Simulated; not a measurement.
# Notes on TiRh

```xyz
4
Lattice="4.1437 0.0000 0.0000 0.0000 4.1437 0.0000 0.0000 0.0000 3.3304" Properties=species:S:1:pos:R:3 pbc="T T T"
Rh    0.0000    0.0000    0.0000
Ti    0.0000    2.0718    1.6652
Ti    2.0718    0.0000    1.6652
Rh    2.0718    2.0718    0.0000
```

Method: PBE, no spin polarisation; PAW, plane waves to 420 eV, 8×8×10 Γ-centred mesh, fermi-dirac occupations (width 0.1 eV), atoms fixed.

(1) Is it stable against the elements?

(2) What do density and ELF say about some of the short contacts?

(3) What happens at the Fermi level?

(4) What does the stress say?

(5) How is the charge shared?

Origin: a database entry at a rescaled volume. Caveats: many states at the Fermi level without spin polarisation, so a magnetic state may lie lower; atoms or cell far from equilibrium.

Results:

(1) -0.72 eV an atom against the elements' usual phases (free molecules for gases, crystals otherwise, with no correction for O₂ or N₂), so it is bound against them; other compounds may still compete. Relaxing would lower it.

(2) Rh–Ti at 2.66 Å: least valence density 0.30 e/Å³ and ELF 0.19 there. Rh–Rh at 2.93 Å: least valence density 0.30 e/Å³ and ELF 0.35 there. Ti–Ti at 2.93 Å: least valence density 0.19 e/Å³ and ELF 0.23 there. These are pseudo-fields; inside the PAW spheres they differ from the all-electron ones.

(3) It is a metal, with about 4.5 states/eV a cell as the mean within 0.25 eV of the Fermi level, mostly Ti d (67 %) and Rh d (24 %).

(4) The pressure is 10.1 GPa (compression positive), so with the atoms held at these fractions the cell would first expand. The principal stresses 9.5, 9.5, 11.3 GPa differ, so its shape would change too.

(5) Bader charges in e: Ti +1.31, Rh -1.31. In the mean Ti gives up most and Rh takes most.

Time and hardware: the run behind this (4 atoms in its input) took 29 s of wall time on one thread (processor not recorded). The program was a development build.
